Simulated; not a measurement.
# TiRh (Pm-3m): a series of runs

One crystal, TiRh, is run at these levels: LDA, PBEsol, PBE; tasks: relaxation of cell and atoms, single point.

All numbers are computed with an electronic-structure code; they aren't measurements. Logs are shortened: lines on timing, memory, paths and dates and some standing lists are left out, and cuts for length are marked.

## 1. Starting point

Symmetry: Pm-3m, No. 221, cubic system. Conventional cell: a = 3.115 Å, b = 3.115 Å, c = 3.115 Å, α = 90.00°, β = 90.00°, γ = 90.00°. Rh (site symmetry m-3m) is surrounded by 8 Ti at 2.70 Å. Ti (site symmetry m-3m) has 8 Rh at 2.70 Å as nearest neighbours.

The cell comes from a database or a generator and needn't be the stable form of this composition.

## 2. Relaxation of cell and atoms, LDA

input.yaml reads:

```yaml
crystal:
  lattice:
    - [3.115202, 0.0, 0.0]
    - [0.0, 3.115202, 0.0]
    - [0.0, 0.0, 3.115202]
  atoms:
    - { symbol: Rh, position: [0.0, 0.0, 0.0] }
    - { symbol: Ti, position: [0.5, 0.5, 0.5] }
hamiltonian:
  xc: lda
  pseudopotentials: { kind: paw }
kpoints:
  mp_grid: { grid: [9, 9, 9] }
scf:
  occupations: { method: fermi_dirac, width: 0.05 }
output:
  forces: true
  stress: true
  eigenvalues: true
  write_density: true
  write_potential: true
  elf: true
  volumetric_format: npy
relax:
  f_tol: 0.01
  max_steps: 40
  cell: { stress_tol: 0.05 }
```

Potentials or basis: built-in PAW.

Command:

```sh
$ dft run input.yaml --threads 2 --pin off --max-ram 5632MiB --backend cpu --events-out ev --progress --plain --runs-dir out
```

Output:

```text
Warning: RAYON_NUM_THREADS=2 ignored (pool sized by the plan → 2); use --threads N
Engine: dft, aarch64-unknown-linux-gnu
Pseudopotentials: kind: paw
Pseudopotential: Rh, paw, valence charge 17, recommended cutoff 420 eV (normal), Rh.paw
Pseudopotential: Ti, paw, valence charge 12, recommended cutoff 420 eV (normal), Ti.paw
Functional definition: SPW92
  exchange = slater_x
  correlation = pw_c
Crystal: 2 atoms, lattice volume = 30.231 Å³
Basis set: ecut = 420 eV, 619 PW (Γ)
Bands: 19, of which v1, the nominal top of the filled ones, is band 15 counted from 1 (14 counted from 0)
Symmetry: 48 space group operations
Space group: Pm-3m (ITA 221), of the structure as read, at distance tolerance 3.1e-5 Å
k-points: 35 of 729
Non-local potential: Rh, projectors of the file, l = 0: 3, l = 1: 2, l = 2: 2, l = 3: 1
Non-local potential: Ti, projectors of the file, l = 0: 3, l = 1: 2, l = 2: 3, l = 3: 1
PAW form: soft (Blöchl's): semilocal exchange-correlation on the pseudo side does not see the compensation charge
PAW frozen core: Rh, regenerated for the run's functional, and the local potential with it (the file was generated under x = pbe(κ = 0.804, μ = 0.2195149727645171), c = pbe(β = 0.06672455060314922))
PAW frozen core: Ti, regenerated for the run's functional, and the local potential with it (the file was generated under x = pbe(κ = 0.804, μ = 0.2195149727645171), c = pbe(β = 0.06672455060314922))
PAW one-centre angular grid: Rh, 590 points (default); XC on 64 Gauss nodes
PAW one-centre angular grid: Ti, 590 points (default); XC on 64 Gauss nodes
Initial density: superposition of atomic densities (neutral atoms: chi_scale 0, normalization atom), corrected by the library's trained network
Initial wavefunctions: pseudopotential atomic-orbital guess
Functional: x = slater, c = lda
SCF iter   1: F=—  HF=-8730.348538 eV  |F-HF|=—  |Δ(HF+E_count)|=         —  Δρ=1.38e-2  dr2=8.11e-2  ethr=1.77e-3  ⟨swp⟩=4.1  Hψ=2611  notcnv=0
preconditioner: auto → none  [metal: Δε(μ)=0.031 eV  Ē_g=4.515 eV  σ=0.050 eV  W_gap=0.15  n_scr=6 (ndim 8)  ℏωp=24.4 eV  f_vac=0.000  D(μ)=4.02/eV (n_scr^D=56)  sad-step TF]
SCF iter   2: F=—  HF=-8730.344101 eV  |F-HF|=—  |Δ(HF+E_count)|=   4.44e-3  Δρ=9.10e-3  dr2=4.07e-2  ethr=2.80e-4  ⟨swp⟩=2.0  Hψ=1074  notcnv=0
SCF iter   3: F=—  HF=-8730.340327 eV  |F-HF|=—  |Δ(HF+E_count)|=   3.77e-3  Δρ=2.36e-3  dr2=2.61e-3  ethr=1.40e-4  ⟨swp⟩=1.0  Hψ=666  notcnv=0
SCF iter   4: F=—  HF=-8730.340087 eV  |F-HF|=—  |Δ(HF+E_count)|=   2.40e-4  Δρ=4.15e-4  dr2=2.26e-5  ethr=9.00e-6  ⟨swp⟩=1.9  Hψ=812  notcnv=0
SCF iter   5: F=—  HF=-8730.340089 eV  |F-HF|=—  |Δ(HF+E_count)|=   1.85e-6  Δρ=3.97e-5  dr2=5.33e-7  ethr=7.78e-8  ⟨swp⟩=2.0  Hψ=886  notcnv=0
SCF iter   6: F=-8730.340089 eV  HF=-8730.340089 eV  |F-HF|=1.60e-9  |Δ(HF+E_count)|=   3.22e-8  Δρ=7.52e-6  dr2=3.87e-9  ethr=3.45e-10  ⟨swp⟩=8.1  Hψ=4161  notcnv=0
SCF 1 converged in 6 iterations: F = -8730.340089 eV  dr2 = 3.87e-9
relax step   1: F+E_penalty+E_count = -8730.34008852 eV  Δ(F+E_penalty+E_count) = +0.000e0 eV  max|allowed force component| = 2.761e-30 eV/Å  Δτ_max = 0.0000 Å  P = -13.089 GPa  Ω = 30.231 Å³  (6 SCF iters, dr2 threshold 1.00e-7 eV, accepted)
Crystal: 2 atoms, lattice volume = 26.413 Å³
Basis set: ecut = 420 eV, 485 PW (Γ)
[... 61 lines left out ...]
SCF iter   6: F=-8730.427136 eV  HF=-8730.427136 eV  |F-HF|=0.00e0  |Δ(HF+E_count)|=  5.46e-12  Δρ=4.95e-8  dr2=2.78e-13  ethr=1.00e-12  ⟨swp⟩=3.4  Hψ=2523  notcnv=0
SCF 6 converged in 6 iterations: F = -8730.427136 eV  dr2 = 2.78e-13
relax step   6: F+E_penalty+E_count = -8730.42713560 eV  Δ(F+E_penalty+E_count) = +6.985e-4 eV  max|allowed force component| = 3.123e-30 eV/Å  Δτ_max = 0.0000 Å  P = -0.014 GPa  Ω = 28.230 Å³  stress off target by 1.38e-2 GPa  SCF on the basis re-selected at this cell (its energy is not comparable with the rows above)  (6 SCF iters)
basis re-selected at this cell: Δ(F+E_penalty+E_count) = +6.985e-4 eV, ΔP = -0.016 GPa vs the last step (what re-selecting the basis moved, of the pressure what is left beyond the Pulay correction that the steps carried, after the strain that the cell walked since its last selection, with what the two solves' SCF thresholds leave and, on support functions, any second-order correction that the steps lacked; it is no measure of the basis error at this ecutwfc). This SCF's stress stands 1.38e-2 GPa from its target on what of the cell is left free (relax.cell.stress_tol is 5.00e-2 GPa) and its largest allowed force component is 3.12e-30 eV/Å (relax.f_tol is 1.00e-2 eV/Å): within both
SCF converged after 6 iterations
Free energy (F): -8730.427136 eV
Harris-Foulkes:  -8730.427136 eV  (|F-HF|=0.00e0)
Internal energy: -8730.397778 eV  (E = F + TS)
E sigma→0 (E₀):  -8730.412457 eV
Entropy (-TS):   -0.029357 eV (-14.679 meV/atom)
Fermi energy:    19.608879 eV
--- Per-component energies (eV) ---
  E_band       = -230.130200
  E_kinetic    = 849.749891
  E_local      = -2380.712466  (includes V_loc(G=0)·N_el)
  E_nonlocal   = 371.814416
  E_hartree    = 888.660390
  E_xc         = -319.301748
  E_vxc        = -402.454587  (∫ρ·V_xc dr)
  E_paw        = -4462.893106  (= ΣΔE_a)
  E_vpaw       = -445.849079  (= ΣTr[D̂ρ^β])
  E_aug_tail   = 0.000870  (compensation charges beyond the density's cutoff)
  E_ewald      = -3678.664458
  E_core_change = 0.948433  (= ΣΔE_core)
  E_smearing   = -0.029357  (= −TS)
  E_closure    = 0.000000  (closes the sum)
  Σ components = -8730.427136   (vs F -8730.427136, Δ=0.00e0)
--- Forces (eV/Å), atoms counted from 1 ---
  atom   1  Rh    -0.00000000     0.00000000     0.00000000
  atom   2  Ti     0.00000000     0.00000000     0.00000000
  max |Σ_I F_I| component: 5.32e-30 eV/Å
--- Stress (GPa, compression-positive) ---
       -0.013796      -0.000000      -0.000000
       -0.000000      -0.013796      -0.000000
       -0.000000      -0.000000      -0.013796
  P = ⅓ Tr σ = -0.0138 GPa (-0.138 kbar)
--- Band table (eV; the first three rows and the last of 35) ---
  k-point 0: bands = ["-59.3226", "-37.3083", "-27.2555", "-27.2555", "-27.2555", "-13.7494", "-13.7494", "-13.7494", "11.7782", "13.9232", "13.9232", "17.0334", "17.0334", "17.0334", "20.3928", "20.3928", "22.2392", "22.2392", "22.2392"]
  k-point 1: bands = ["-59.3217", "-37.3061", "-27.2671", "-27.2540", "-27.2540", "-13.7819", "-13.7489", "-13.7489", "12.0338", "14.0363", "14.1021", "16.9925", "16.9925", "17.1028", "20.1858", "20.4674", "21.8408", "21.8408", "22.1263"]
  k-point 2: bands = ["-59.3194", "-37.3003", "-27.2962", "-27.2502", "-27.2502", "-13.8636", "-13.7477", "-13.7477", "12.7450", "14.3572", "14.5842", "16.8964", "16.8964", "17.2924", "19.6317", "20.6324", "21.0334", "21.0334", "21.8279"]
  k-point 34: bands = ["-59.3006", "-37.2356", "-27.3411", "-27.3404", "-27.3404", "-13.9608", "-13.9608", "-13.9580", "15.1814", "15.3059", "15.3059", "17.4032", "17.4032", "17.5196", "18.9842", "18.9842", "22.0679", "22.0679", "27.3155"]
--- Relaxed structure (5 steps of the walk, 4 accepted, 1 SCFs on fresh bases) ---
  F+E_penalty+E_count = -8730.42713560 eV   max|allowed force component| = 3.123e-30 eV/Å   (the final SCF, on the basis selected at the relaxed cell)
  cell:  # Å, volume = 28.2297 Å³
    - [3.044868616016634, -6.379642940782719e-34, -1.9459917146412697e-34]
    - [-1.8858064038791682e-34, 3.044868616016634, 6.419766481290786e-35]
    - [-1.3040150665121908e-34, 6.419766481290786e-35, 3.044868616016634]
  atoms:
    - { symbol: Rh, position: [-2.2147188652029588e-48, -5.857107742685511e-49, 8.419592380110424e-49] }
    - { symbol: Ti, position: [0.5, 0.5, 0.5] }
```

rho_z.tsv:

```text
# z_ang	rho[e/angstrom^3]
# format = dft-planar-average/11
# lattice	3.044868616	-0.000000000	-0.000000000
# lattice	-0.000000000	3.044868616	0.000000000
# lattice	-0.000000000	0.000000000	3.044868616
# sites	2
# site	45	-0.000000000	-0.000000000	0.000000000
# site	22	1.522434308	1.522434308	1.522434308
0.000000	1.765622e0
0.126870	1.692858e0
0.253739	1.488541e0
0.380609	1.200093e0
0.507478	9.022752e-1
0.634348	6.622935e-1
0.761217	5.285629e-1
0.888087	5.325572e-1
1.014956	6.629359e-1
1.141826	8.657052e-1
1.268695	1.069038e0
1.395565	1.210223e0
1.522434	1.259130e0
1.649304	1.210223e0
1.776173	1.069038e0
1.903043	8.657052e-1
2.029912	6.629359e-1
2.156782	5.325572e-1
2.283651	5.285629e-1
2.410521	6.622935e-1
2.537391	9.022752e-1
2.664260	1.200093e0
2.791130	1.488541e0
2.917999	1.692858e0
```

v_z.tsv:

```text
# z_ang	v_es[eV]	v_tot[eV]
# format = dft-planar-average/11
# xc	lda
# density_cutoff_ev	1680
# datasets	Rh=:simpson_from_first_knot:soft:shift=-1665270	Ti=:simpson_from_first_knot:soft:shift=-1856575
# lattice	3.044868616	-0.000000000	-0.000000000
# lattice	-0.000000000	3.044868616	0.000000000
# lattice	-0.000000000	0.000000000	3.044868616
# sites	2
# site	45	-0.000000000	-0.000000000	0.000000000
# site	22	1.522434308	1.522434308	1.522434308
0.000000	1.948648e0	-1.274143e1
0.126870	2.435535e0	-1.214367e1
0.253739	3.816880e0	-1.044483e1
0.380609	5.874853e0	-7.912135e0
0.507478	8.234060e0	-5.010810e0
0.634348	1.027787e1	-2.475796e0
0.761217	1.151638e1	-9.026923e-1
0.888087	1.181857e1	-4.693980e-1
1.014956	1.133960e1	-9.896304e-1
1.141826	1.053816e1	-1.919765e0
1.268695	9.820285e0	-2.767436e0
1.395565	9.342919e0	-3.327323e0
1.522434	9.175240e0	-3.521444e0
1.649304	9.342919e0	-3.327323e0
1.776173	9.820285e0	-2.767436e0
1.903043	1.053816e1	-1.919765e0
2.029912	1.133960e1	-9.896304e-1
2.156782	1.181857e1	-4.693980e-1
2.283651	1.151638e1	-9.026923e-1
2.410521	1.027787e1	-2.475796e0
2.537391	8.234060e0	-5.010810e0
2.664260	5.874853e0	-7.912135e0
2.791130	3.816880e0	-1.044483e1
2.917999	2.435535e0	-1.214367e1
```

Wall time 5.3 s (2 threads of Arm Neoverse V1, shared host); peak memory 0.31 GiB.

Results:

* Free energy: -8730.4271 eV
* Relaxed volume: 14.11 Å³/atom
* Relaxed cell: a = 3.045 Å, b = 3.045 Å, c = 3.045 Å, α = 90.00°, β = 90.00°, γ = 90.00°
* Space group after relaxing (to 0.05 Å): Pm-3m (No. 221)
* Energy gained by relaxing: 43.5 meV/atom
* Ionic steps: 5
* Pressure after relaxing: 0.0 GPa
* Band gap on the k mesh: none (metal or under the smearing width)

The path:
| step | energy change (eV) | largest force (eV/Å) | volume (Å³) |
| --- | --- | --- | --- |
| 1 | 0.0000 | 0.0000 | 30.23 |
| 2 | -0.0866 | 0.0000 | 28.44 |
| 3 | -0.0877 | 0.0000 | 28.20 |
| 4 | -0.0877 | 0.0000 | 28.23 |
| 5 | -0.0870 | 0.0000 | 28.23 |

Final structure:
```cif
data_structure
_symmetry_space_group_name_H-M 'P 1'
_symmetry_Int_Tables_number 1
_cell_length_a 3.0449
_cell_length_b 3.0449
_cell_length_c 3.0449
_cell_angle_alpha 90.000
_cell_angle_beta 90.000
_cell_angle_gamma 90.000
_cell_volume 28.23
loop_
_atom_site_label
_atom_site_type_symbol
_atom_site_fract_x
_atom_site_fract_y
_atom_site_fract_z
_atom_site_occupancy
Rh1 Rh 0.00000 0.00000 0.00000 1
Ti1 Ti 0.50000 0.50000 0.50000 1
```

Levels at points of the mesh, in eV from the Fermi level:
```csv
k point,band 12,band 13,band 14,band 15,band 16,band 17
"(0.00, 0.00, 0.00)",-2.58,-2.58,-2.58,0.78,0.78,2.63
```

Caveat: the plane-wave basis is chosen anew once the cell has moved, so the energies of steps on either side of that aren't comparable; the PAW data sets come from PBE, with cores solved anew for the run's functional, which leaves a small shift of forces and pressure.

[end of part 1 of 2]
